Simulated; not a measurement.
Crystal: InBi.

```
CELL_PARAMETERS angstrom
4.95890 0.00000 0.00000
0.00000 4.95890 0.00000
0.00000 0.00000 4.83960
ATOMIC_POSITIONS crystal
Bi 0.50000 0.00000 0.60820
Bi 0.00000 0.50000 0.39180
In 0.50000 0.50000 0.00000
In 0.00000 0.00000 0.00000
```

| Quantity | Value |
| --- | --- |
| Program | unnamed code |
| Task | relaxation of cell and atoms |
| Functional | r2SCAN |
| Dispersion | D3(BJ) |
| Potentials or basis | built-in PAW |
| Cutoff | 500 eV (not typed: the program's choice for these potentials) |
| k mesh | 6 × 6 × 6 |
| Occupations | fermi-dirac, width 0.05 eV |
| Spin | no spin polarisation |

At the start: volume 29.75 Å³/atom.

**Question.** Where does the relaxation end?

**Answer.** It ends after 6 steps and the volume is 30.40 Å³/atom (+2.2 %); space group P4/nmm (No. 129, to 0.05 Å).

The path:
```tsv
step	energy change (eV)	largest force (eV/Å)	volume (Å³)
1	0.0000	0.2534	119.01
2	-0.0239	0.0317	119.42
3	-0.0333	0.0344	120.99
4	-0.0367	0.0125	121.21
5	-0.0370	0.0004	121.59
6	-0.0377	0.0005	121.59
```

Final structure:
```yaml
crystal:
  lattice:
    - [4.88500, 0.00000, 0.00000]
    - [0.00000, 4.88500, 0.00000]
    - [0.00000, 0.00000, 5.09515]
  atoms:
    - { symbol: Bi, position: [0.50000, 0.00000, 0.63292] }
    - { symbol: Bi, position: [0.00000, 0.50000, 0.36708] }
    - { symbol: In, position: [0.50000, 0.50000, 0.00000] }
    - { symbol: In, position: [0.00000, 0.00000, 0.00000] }
```

Caveat: the plane-wave basis is chosen anew once the cell has moved, so the energies of steps on either side of that aren't comparable; pairwise dispersion overbinds metals, which lowers pressure and volume; the PAW data sets come from PBE, with cores solved anew for the run's functional, which leaves a small shift of forces and pressure; the dispersion damping was fitted for another functional or another form of the correction.

Cost: the r2SCAN+D3(BJ) cell relaxation behind this (4 atoms in its input) needed 48 s on 2 threads of AMD EPYC 7B13 (Zen 3), with a peak memory of 0.82 GiB. Launch command: `dft run input.yaml --threads 2 --pin off --max-ram 5120MiB --backend cpu --events-out ev --progress --plain --runs-dir out`. The host was shared with other jobs. The program was a development build.
